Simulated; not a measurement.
# KCrO2: one geometry, two states

Aim: solve KCrO2 (a crystal from a database, its volume scaled a little) from each of its saved states, at one geometry and mesh, and see which is lowest and how they differ.

Program: an electronic-structure code. Level of theory: DFT, PBE, with U_eff = 5.72 eV on Cr d, plane waves, PAW. These are calculated values, not measurements.

**1. Geometry**

It takes space group R-3m (No. 166, trigonal). Conventional cell: a = 3.013 Å, b = 3.013 Å, c = 17.710 Å, α = 90.00°, β = 90.00°, γ = 120.00°. Around K (site symmetry -3m) lie 6 O at 2.60 Å. Around O (site symmetry 3m) lie 3 Cr at 2.02 Å and 3 K at 2.60 Å. Around Cr (site symmetry -3m) lie 6 O at 2.02 Å.

Its coordinates follow in the input file.

The states: A, Cr7 up, Cr8 down (collinear spin); B, Cr7 up, Cr8 up (collinear spin). Each run reads its own saved solution as saved_state.

**2. Run from state A**

Input file input.yaml:

```yaml
crystal:
  lattice:
    - [3.01324239, 1.73970345, 11.80668313]
    - [-1.50662119, 0.86985172, 5.90334156]
    - [0.0, -1.73970345, 5.90334156]
  atoms:
    - { symbol: K, position: [0.0, 0.0, 0.0], spin: 0.0 }
    - { symbol: K, position: [0.5, 0.0, 0.0], spin: 0.0 }
    - { symbol: O, position: [0.11205, 0.2241, 0.2241], spin: 0.0 }
    - { symbol: O, position: [0.61205, 0.2241, 0.2241], spin: 0.0 }
    - { symbol: O, position: [0.38795, 0.7759, 0.7759], spin: 0.0 }
    - { symbol: O, position: [0.88795, 0.7759, 0.7759], spin: 0.0 }
    - { symbol: Cr, position: [0.25, 0.5, 0.5], spin: 3.0 }
    - { symbol: Cr, position: [0.75, 0.5, 0.5], spin: -3.0 }
kpoints:
  mp_grid: { grid: [4, 7, 7], shift: [0, 0, 0] }
magnetization:
  spin_polarized: true
scf:
  occupations: { method: cold, width: 0.1291 }
  lower_state_search: "off"
  max_iter: 200
hamiltonian:
  pseudopotentials: { kind: paw }
  xc: pbe
  hubbard:
    projectors: all-electron-ortho-atomic
    sites: [{ species: Cr, l: d, u_eff: 5.72 }]
basis:
  ecutwfc: 420
  fft_grid_basis: typed
output:
  forces: true
  stress: true
  eigenvalues: true
  bader: true
  populations: true
  elf: true
  write_potential: true
  volumetric_format: npy
  dos:
    e_range: [-12, 8]
    de: 0.05
    projected: { site_lists: { Cr: [Cr], K: [K], O: [O] } }
checkpoint:
  read: saved_state
```

Output, cut to the lines that bear on the results:

```text
Warning: crystal.lattice misses the space group found at crystal.symmetry.tolerance 1.0e-5 in a digit that the deck types, which is why this is a warning: making the lattice exact moves one of its numbers by a whole unit of that number's last typed decimal, or more. The operation that it [...]
Warning: checkpoint.read: basis.xc_grid differs: saved 1, current 2 (points along each axis for each point of the dense box; where the key is left out runs that use forces, runs that use the stress, dielectric runs by a finite field, finite-displacement phonons, runs of [...]
Warning: RAYON_NUM_THREADS=1 ignored (pool sized by the plan → 1); use --threads N
K: projections on atomic orbitals take those of the free atom [Ne] 3s2 3p6 4s1, of charge +0.00 (hamiltonian.pseudopotentials.projection_atoms); the dataset's partial waves leave at most 2.3e-7 of an orbital's norm unspanned inside its sphere
O: projections on atomic orbitals take those of the free atom [He] 2s2 2p4, of charge +0.00 (hamiltonian.pseudopotentials.projection_atoms); the dataset's partial waves leave at most 1.9e-8 of an orbital's norm unspanned inside its sphere
Cr: projections on atomic orbitals take those of the free atom [Ne] 3s2 3p6 3d5 4s1, of charge +0.00 (hamiltonian.pseudopotentials.projection_atoms); the dataset's partial waves leave at most 7.0e-7 of an orbital's norm unspanned inside its sphere
[...]
Pseudopotentials: kind: paw
Pseudopotential: K, paw, valence charge 9, recommended cutoff 420 eV (normal), K.paw
Pseudopotential: O, paw, valence charge 6, recommended cutoff 420 eV (normal), O.paw
Pseudopotential: Cr, paw, valence charge 14, recommended cutoff 420 eV (normal), Cr.paw
Functional definition: PBE
[...]
Fermi energy:    12.008251 eV
Step filling:    the computed levels leave a gap of 3.8734 eV = 30.0 smearing widths at the electron count; against every level under it full and every level over it empty, smearing changes F+E_penalty+E_count by -1.67e-103 meV and its σ→0 estimate by -8.04e-99 meV
[...]
--- Forces (eV/Å), atoms counted from 1 ---
  atom   1  K      0.00000005     0.00000003     0.00000003
  atom   2  K     -0.00000005    -0.00000003    -0.00000003
  atom   3  O      0.03751323     0.02165827     0.51324843
  atom   4  O      0.03751320     0.02165826     0.51324840
  atom   5  O     -0.03751323    -0.02165827    -0.51324843
  atom   6  O     -0.03751320    -0.02165826    -0.51324840
  atom   7  Cr     0.00000000     0.00000000     0.00000000
  atom   8  Cr     0.00000000     0.00000000     0.00000000
[...]
--- Stress (GPa, compression-positive) ---
       13.466123      -0.363066       0.252461
       -0.363066      13.885355       0.145759
        0.252369       0.145705       9.542207
  P = ⅓ Tr σ = 12.2979 GPa (122.979 kbar)
--- Band table (eV; the first three rows and the last of 120) ---
[...]
Occupation matrices written to <dir>
--- Löwdin populations: 8 sites ---
  site symbol       q [e]    m [muB]
     0      K      8.1628    -0.0000
     1      K      8.1628    -0.0000
     2      O      6.9583    -0.0133
     3      O      6.9583     0.0133
     4      O      6.9583    -0.0133
     5      O      6.9583     0.0133
     6     Cr     12.6876     2.9915
     7     Cr     12.6876    -2.9915
  spilling = 0.006656 (of n_electrons = 70.000000)
--- Bader charges: 8 sites ---
  site symbol  charge [e]  shift [e]    m [muB]
     0      K      0.7881     0.0001     0.0000
     1      K      0.7881     0.0001     0.0000
     2      O     -1.2999     0.0004     0.0121
     3      O     -1.2999     0.0004    -0.0121
     4      O     -1.2999     0.0004     0.0121
     5      O     -1.2999     0.0004    -0.0121
     6     Cr      1.8117     0.0009     2.9000
     7     Cr      1.8117     0.0009    -2.9000
  estimated error of the sums over rays = 2.2e-4 e
```

It took 1.8 min on 1 thread, shared host; peak memory 0.97 GiB.

**3. State A: levels and charges**

States per cell by energy window, from dos.tsv and pdos.tsv (tetrahedra; eV from the Fermi level):

| from | to | total | up | down | Cr d | O p |
| --- | --- | --- | --- | --- | --- | --- |
| -8.0 | -7.0 | 1.99 | 1.00 | 1.00 | 1.14 | 0.76 |
| -7.0 | -6.0 | 3.25 | 1.63 | 1.63 | 1.83 | 1.27 |
| -6.0 | -5.0 | 4.42 | 2.21 | 2.21 | 1.03 | 3.05 |
| -5.0 | -4.0 | 6.63 | 3.31 | 3.31 | 1.42 | 4.91 |
| -4.0 | -3.0 | 7.09 | 3.54 | 3.54 | 1.35 | 5.40 |
| -3.0 | -2.0 | 6.62 | 3.31 | 3.31 | 1.34 | 4.99 |
| -2.0 | -1.0 | 0.00 | 0.00 | 0.00 | 0.00 | 0.00 |
| -1.0 | 0.0 | 0.00 | 0.00 | 0.00 | 0.00 | 0.00 |
| 0.0 | 1.0 | 0.00 | 0.00 | 0.00 | 0.00 | 0.00 |
| 1.0 | 2.0 | 0.09 | 0.05 | 0.05 | 0.06 | 0.02 |
| 2.0 | 3.0 | 3.99 | 2.00 | 2.00 | 2.64 | 0.96 |
| 3.0 | 4.0 | 5.05 | 2.53 | 2.53 | 2.86 | 0.30 |
| 4.0 | 5.0 | 8.52 | 4.26 | 4.26 | 5.39 | 0.84 |

On the mesh the valence top lies at -2.03 eV and the conduction bottom at 1.84 eV on this scale.

Gathered by element (positive charge: electrons given up): Löwdin charges also hold the electrons that the projection spills.

| element | atoms | Bader charge (e) | Bader volume (Å³) | Löwdin charge (e) | Bader moment, size (μB) |
| --- | --- | --- | --- | --- | --- |
| K | 2 | +0.79 | 14.9 | +0.84 | 0.00 |
| O | 4 | -1.30 | 11.8 | -0.96 | 0.01 |
| Cr | 2 | +1.81 | 8.0 | +1.31 | 2.90 |

Löwdin charges rest on a small set of atomic orbitals that misses 0.7 % of the electrons, so they need not add up to the cell's charge and can differ from Bader's even in sign.

Occupation eigenvalues of the Hubbard shells:

| atom | shell | spin | eigenvalues |
| --- | --- | --- | --- |
| Cr7 | d | up | 0.32 0.34 0.99 0.99 0.99 |
| Cr7 | d | down | 0.07 0.07 0.07 0.22 0.23 |
| Cr8 | d | up | 0.07 0.07 0.07 0.22 0.23 |
| Cr8 | d | down | 0.32 0.34 0.99 0.99 0.99 |

The main site moments: Cr7 up, Cr8 down.

**4. State B: the run**

input.yaml, as its differences from that of step 2:

```diff
@@ -6,10 +6,10 @@
   atoms:
-    - { symbol: K, position: [0.0, 0.0, 0.0], spin: 0.0 }
-    - { symbol: K, position: [0.5, 0.0, 0.0], spin: 0.0 }
-    - { symbol: O, position: [0.11205, 0.2241, 0.2241], spin: 0.0 }
-    - { symbol: O, position: [0.61205, 0.2241, 0.2241], spin: 0.0 }
-    - { symbol: O, position: [0.38795, 0.7759, 0.7759], spin: 0.0 }
-    - { symbol: O, position: [0.88795, 0.7759, 0.7759], spin: 0.0 }
-    - { symbol: Cr, position: [0.25, 0.5, 0.5], spin: 3.0 }
-    - { symbol: Cr, position: [0.75, 0.5, 0.5], spin: -3.0 }
+    - { symbol: K, position: [0.0, 0.0, 0.0] }
+    - { symbol: K, position: [0.5, 0.0, 0.0] }
+    - { symbol: O, position: [0.11205, 0.2241, 0.2241] }
+    - { symbol: O, position: [0.61205, 0.2241, 0.2241] }
+    - { symbol: O, position: [0.38795, 0.7759, 0.7759] }
+    - { symbol: O, position: [0.88795, 0.7759, 0.7759] }
+    - { symbol: Cr, position: [0.25, 0.5, 0.5] }
+    - { symbol: Cr, position: [0.75, 0.5, 0.5] }
 kpoints:
```

Output, cut to the lines that bear on the results:

```text
Warning: crystal.lattice misses the space group found at crystal.symmetry.tolerance 1.0e-5 in a digit that the deck types, which is why this is a warning: making the lattice exact moves one of its numbers by a whole unit of that number's last typed decimal, or more. The operation that it [...]
Warning: checkpoint.read: basis.xc_grid differs: saved 1, current 2 (points along each axis for each point of the dense box; where the key is left out runs that use forces, runs that use the stress, dielectric runs by a finite field, finite-displacement phonons, runs of [...]
Warning: RAYON_NUM_THREADS=1 ignored (pool sized by the plan → 1); use --threads N
K: projections on atomic orbitals take those of the free atom [Ne] 3s2 3p6 4s1, of charge +0.00 (hamiltonian.pseudopotentials.projection_atoms); the dataset's partial waves leave at most 2.3e-7 of an orbital's norm unspanned inside its sphere
O: projections on atomic orbitals take those of the free atom [He] 2s2 2p4, of charge +0.00 (hamiltonian.pseudopotentials.projection_atoms); the dataset's partial waves leave at most 1.9e-8 of an orbital's norm unspanned inside its sphere
[...]
  atom   6  O      0.00004030     0.00002327    -0.43721665
  atom   7  Cr     0.00000000     0.00000000    -0.00000000
  atom   8  Cr     0.00000000     0.00000000     0.00000000
[...]
--- Stress (GPa, compression-positive) ---
       14.315780       0.001088      -0.000393
        0.001088      14.314523      -0.000227
       -0.000398      -0.000230       9.028954
  P = ⅓ Tr σ = 12.5531 GPa (125.531 kbar)
--- Band table (eV; the first three rows and the last of 120) ---
[...]
Occupation matrices written to <dir>
--- Löwdin populations: 8 sites ---
  site symbol       q [e]    m [muB]
     0      K      8.1626     0.0107
     1      K      8.1626     0.0107
     2      O      6.9574    -0.0543
     3      O      6.9574    -0.0543
     4      O      6.9574    -0.0543
     5      O      6.9574    -0.0543
     6     Cr     12.6897     3.0542
     7     Cr     12.6897     3.0542
  spilling = 0.006652 (of n_electrons = 70.000000)
--- Bader charges: 8 sites ---
  site symbol  charge [e]  shift [e]    m [muB]
     0      K      0.7883     0.0001     0.0056
     1      K      0.7883     0.0001     0.0056
     2      O     -1.2978     0.0004     0.0259
     3      O     -1.2978     0.0004     0.0259
     4      O     -1.2978     0.0004     0.0259
     5      O     -1.2978     0.0004     0.0259
     6     Cr      1.8072     0.0009     2.9425
     7     Cr      1.8072     0.0009     2.9425
  estimated error of the sums over rays = 2.4e-4 e
```

Wall time 2 min (1 thread, shared host); peak memory 0.96 GiB.

**5. What state B looks like**

States per cell by energy window, from dos.tsv and pdos.tsv (tetrahedra; eV from the Fermi level):

```csv
from,to,total,up,down,Cr d,O p
-9.0,-8.0,0.20,0.20,0.00,0.11,0.07
-8.0,-7.0,1.84,1.84,0.00,1.09,0.65
-7.0,-6.0,2.46,2.31,0.15,1.33,1.02
-6.0,-5.0,5.84,2.23,3.61,1.48,3.94
-5.0,-4.0,7.05,3.41,3.65,1.66,5.13
-4.0,-3.0,7.14,3.68,3.45,1.38,5.39
-3.0,-2.0,5.23,4.08,1.15,0.99,3.99
-2.0,-1.0,0.24,0.24,0.00,0.06,0.16
-1.0,0.0,0.00,0.00,0.00,0.00,0.00
0.0,1.0,0.00,0.00,0.00,0.00,0.00
1.0,2.0,0.91,0.91,0.00,0.60,0.18
2.0,3.0,3.64,3.10,0.54,2.28,0.91
3.0,4.0,5.32,0.90,4.42,3.20,0.28
4.0,5.0,7.87,1.06,6.80,4.91,0.76
```

On the mesh the valence top lies at -1.85 eV and the conduction bottom at 1.67 eV on this scale.

Gathered by element (positive charge: electrons given up): Löwdin charges also hold the electrons that the projection spills.

```
element  atoms  Bader charge (e)  Bader volume (Å³)  Löwdin charge (e)  Bader moment, size (μB)
      K      2             +0.79               14.9              +0.84                     0.01
      O      4             -1.30               11.8              -0.96                     0.03
     Cr      2             +1.81                8.0              +1.31                     2.94
```

Löwdin charges rest on a small set of atomic orbitals that misses 0.7 % of the electrons, so they need not add up to the cell's charge and can differ from Bader's even in sign.

Eigenvalues of the corrected shells' occupation matrices:

| atom | shell | spin | eigenvalues |
| --- | --- | --- | --- |
| Cr7 | d | up | 0.34 0.34 0.99 0.99 0.99 |
| Cr7 | d | down | 0.07 0.07 0.07 0.22 0.22 |
| Cr8 | d | up | 0.34 0.34 0.99 0.99 0.99 |
| Cr8 | d | down | 0.07 0.07 0.07 0.22 0.22 |

The main site moments: Cr7 up, Cr8 up.

**6. Comparison**

```csv
state,free energy (meV/atom),largest site moment (μB),size of the net moment (μB/cell),gap (eV),pressure (GPa),largest force (eV/Å),SCF cycles
A,2.5,2.51,0.00,3.87,12.3,0.52,8
B,0.0,2.54,6.00,3.52,12.6,0.44,9
```

**Reading.** State B lies lowest, 2.5 meV per atom under state A. Every run converged, so convergence alone does not show that a state is the lowest.
